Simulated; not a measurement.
## Ga15SiO24: frames of a relaxation, Si_Ga, charge +0, atoms relaxed at the host's cell

All numbers are calculated (PBE, collinear spin, no spin-orbit coupling; PAW set soft_2, 420 eV, k-mesh 2×2×2 shifted by half a step), not measured.

Positions in Å and forces in eV/Å; free energies count from the last frame.

```
40
Lattice="-4.829 -1.542 -5.715 -6.227 4.625 -0.006 1.398 6.167 -5.709" Properties=species:S:1:pos:R:3:forces:R:3 pbc="T T T" step=1 dE=1.278eV
Si   -6.364    6.167   -7.511   -0.034   -0.011    0.371
Ga   -6.364    3.083   -7.511   -0.003   -0.673   -0.132
Ga   -1.535    1.542   -1.796   -0.011   -0.002   -0.011
Ga   -6.364    9.250   -7.511    0.067    0.669   -0.118
Ga   -3.294    0.000   -3.920    0.042    0.055   -0.022
Ga   -8.123    7.708   -9.635   -0.248    0.307   -0.375
Ga   -3.294    6.167   -3.920   -0.227   -0.286   -0.302
Ga   -3.294    3.083   -3.920    0.023   -0.068    0.049
Ga   -6.236    4.625   -4.544    0.062   -0.027    0.632
Ga   -6.236    1.542   -4.544    0.295   -0.020   -0.346
Ga   -4.838    4.625  -10.253    0.270    0.037   -0.361
Ga   -6.236    7.708   -4.544    0.015    0.009    0.605
Ga   -3.422    1.542   -6.886   -0.372   -0.089    0.386
Ga   -4.820    4.625   -1.177   -0.017    0.016    0.027
Ga   -3.422    7.708   -6.886    0.397    0.472   -0.003
Ga   -3.422    4.625   -6.886    0.321   -0.397    0.097
O    -4.421    6.167   -7.181   -2.348   -0.009   -0.401
O    -4.421    3.083   -7.181   -0.093    0.113   -0.047
O    -5.819    6.167   -1.472    0.051    0.052   -0.032
O    -5.819    3.083   -1.472   -0.157   -0.167   -0.011
O    -3.839    6.167   -9.959   -0.058   -0.007    0.101
O    -3.839    3.083   -9.959    0.045   -0.088    0.020
O    -5.237    6.167   -4.250    0.036    0.048   -0.104
O    -5.237    3.083   -4.250   -0.046    0.050   -0.041
O    -7.601    4.625   -3.230    0.023   -0.063   -0.034
O    -6.203    7.708   -8.939   -0.152   -1.065    1.118
O    -6.203    4.625   -8.939   -0.135    1.084    1.122
O    -1.374    3.083   -3.224    0.025    0.060   -0.021
O    -8.284    6.167   -8.206    1.656    0.003    0.575
O    -3.455    4.625   -2.491    0.096    0.151   -0.022
O    -3.455    1.542   -2.491   -0.110   -0.046   -0.016
O    -2.057    4.625   -8.200    0.013   -0.110    0.019
O    -2.945    7.708   -5.090   -0.022   -0.068    0.157
O    -2.945    4.625   -5.090    0.018    0.084   -0.017
O    -2.945    1.542   -5.090    0.063    0.008   -0.093
O    -9.172    3.083   -5.096    0.067   -0.028    0.057
O    -0.486    6.167   -6.334   -0.018   -0.095    0.025
O    -6.713    7.708   -6.341    0.233   -1.894   -1.450
O    -6.713    4.625   -6.341    0.253    1.889   -1.439
O    -6.713    1.542   -6.341   -0.021    0.108    0.039
```

```
40
Lattice="-4.829 -1.542 -5.715 -6.227 4.625 -0.006 1.398 6.167 -5.709" Properties=species:S:1:pos:R:3:forces:R:3 pbc="T T T" step=3 dE=0.339eV
Si   -6.369    6.168   -7.530    0.333   -0.013   -0.986
Ga   -6.362    3.097   -7.504    0.050    0.183   -0.060
Ga   -1.544    1.545   -1.789   -0.037   -0.022    0.042
Ga   -6.372    9.232   -7.506   -0.055   -0.171   -0.027
Ga   -3.285    0.006   -3.924   -0.002   -0.052    0.050
Ga   -8.134    7.700   -9.640    0.140   -0.042    0.072
Ga   -3.290    6.167   -3.909    0.201    0.044    0.057
Ga   -3.311    3.085   -3.922    0.039    0.061   -0.024
Ga   -6.249    4.662   -4.565   -0.056    0.053   -0.277
Ga   -6.237    1.525   -4.536   -0.244   -0.074    0.301
Ga   -4.834    4.639  -10.244   -0.241    0.026    0.292
Ga   -6.262    7.675   -4.571   -0.053   -0.014   -0.271
Ga   -3.397    1.540   -6.874    0.242    0.026   -0.164
Ga   -4.823    4.623   -1.177    0.014    0.021    0.053
Ga   -3.468    7.693   -6.897   -0.308   -0.340   -0.031
Ga   -3.467    4.643   -6.901   -0.252    0.308   -0.045
O    -4.634    6.167   -7.239    1.980   -0.006    0.333
O    -4.421    3.073   -7.197   -0.010    0.016    0.025
O    -5.812    6.178   -1.480    0.007   -0.034    0.039
O    -5.840    3.083   -1.473   -0.009    0.030    0.000
O    -3.821    6.165   -9.952    0.212   -0.007   -0.110
O    -3.868    3.060   -9.970    0.000   -0.024   -0.029
O    -5.222    6.177   -4.224    0.046   -0.032    0.114
O    -5.272    3.099   -4.278    0.031    0.075   -0.036
O    -7.604    4.602   -3.229    0.033    0.081   -0.094
O    -6.181    7.503   -8.828    0.127    0.918   -0.910
O    -6.176    4.827   -8.827    0.146   -0.910   -0.905
O    -1.387    3.110   -3.230   -0.001   -0.078   -0.082
O    -8.092    6.165   -8.087   -1.538    0.013   -0.252
O    -3.433    4.648   -2.493   -0.055    0.049    0.066
O    -3.481    1.529   -2.482    0.001    0.014   -0.027
O    -2.060    4.613   -8.196   -0.030   -0.108    0.048
O    -2.978    7.691   -5.090   -0.099    0.026   -0.042
O    -2.933    4.647   -5.103   -0.035   -0.015   -0.070
O    -2.930    1.548   -5.084   -0.006    0.043    0.127
O    -9.137    3.071   -5.087    0.021   -0.041   -0.096
O    -0.497    6.143   -6.325    0.031    0.031    0.025
O    -6.632    7.478   -6.454   -0.302    1.586    1.420
O    -6.624    4.857   -6.453   -0.311   -1.611    1.455
O    -6.727    1.565   -6.333   -0.012   -0.011    0.019
```

```
40
Lattice="-4.829 -1.542 -5.715 -6.227 4.625 -0.006 1.398 6.167 -5.709" Properties=species:S:1:pos:R:3:forces:R:3 pbc="T T T" step=7 dE=0.000eV
Si   -6.357    6.166   -7.554   -0.003    0.002    0.005
Ga   -6.363    3.082   -7.500    0.001    0.003   -0.005
Ga   -1.549    1.545   -1.778   -0.004   -0.001    0.000
Ga   -6.379    9.244   -7.500    0.001   -0.002   -0.003
Ga   -3.275    0.003   -3.923   -0.002    0.000    0.000
Ga   -8.137    7.705   -9.647    0.004   -0.001   -0.001
Ga   -3.293    6.163   -3.916    0.003    0.000   -0.002
Ga   -3.305    3.090   -3.920    0.000    0.002   -0.005
Ga   -6.249    4.656   -4.562    0.002    0.002   -0.004
Ga   -6.230    1.527   -4.529    0.001   -0.003    0.001
Ga   -4.834    4.638  -10.239   -0.001    0.000    0.000
Ga   -6.257    7.679   -4.564   -0.001   -0.002   -0.006
Ga   -3.399    1.542   -6.870    0.006    0.003    0.000
Ga   -4.824    4.626   -1.175    0.000   -0.003    0.001
Ga   -3.470    7.696   -6.899   -0.002   -0.003    0.003
Ga   -3.460    4.637   -6.900   -0.004    0.006    0.001
O    -4.562    6.162   -7.239    0.007    0.000   -0.001
O    -4.425    3.074   -7.193    0.000   -0.004    0.000
O    -5.818    6.178   -1.463    0.000   -0.001    0.000
O    -5.843    3.087   -1.479   -0.001    0.005   -0.001
O    -3.805    6.163   -9.971    0.003    0.000    0.003
O    -3.866    3.065   -9.970   -0.001   -0.001    0.000
O    -5.227    6.172   -4.211   -0.002    0.002    0.002
O    -5.260    3.101   -4.279   -0.001    0.000    0.002
O    -7.604    4.611   -3.230    0.001    0.001    0.002
O    -6.184    7.548   -8.864    0.000    0.000   -0.001
O    -6.181    4.782   -8.863   -0.003   -0.002   -0.006
O    -1.387    3.103   -3.229    0.001   -0.001    0.001
O    -8.151    6.168   -8.114    0.006   -0.001    0.007
O    -3.435    4.654   -2.489   -0.004    0.000    0.004
O    -3.481    1.532   -2.482    0.002    0.000    0.000
O    -2.058    4.597   -8.194   -0.002    0.000    0.002
O    -3.000    7.694   -5.092    0.001    0.001    0.001
O    -2.936    4.645   -5.106    0.001   -0.003   -0.002
O    -2.923    1.554   -5.078    0.003   -0.001   -0.002
O    -9.128    3.068   -5.093   -0.001    0.002   -0.004
O    -0.502    6.151   -6.319    0.000    0.000    0.003
O    -6.638    7.539   -6.423   -0.004    0.001    0.002
O    -6.637    4.793   -6.423   -0.005   -0.002    0.003
O    -6.731    1.557   -6.324    0.000   -0.001    0.001
```

Caveats: a carrier lies in a band of the host or at its edge, so the energy may hold band filling; bands were filled unevenly over the k points at some point of the run; a moment set at the start was lost; the odd electron ends without a moment, so a state with one unpaired electron may lie lower.

Run times: 5 timed runs behind this needed 5.2 s to 3.8 min of wall time each (median 32 s), on 8 threads of Intel Xeon Platinum 8259CL (Skylake/Cascade Lake). Among them: PBE single point (40 atoms), 5.2 s; PBE cell relaxation (10 atoms), 32 s; PBE relaxation (40 atoms), 96 s; PBE phonon run, 3.8 min. Launch command: `dft run input.yaml --threads 8 --pin off --max-ram 16384MiB --backend cpu --events-out ev --progress --plain --runs-dir out`. The times give a sense of scale, and aren't a controlled comparison. The machines were shared with other jobs. The program was a development build.
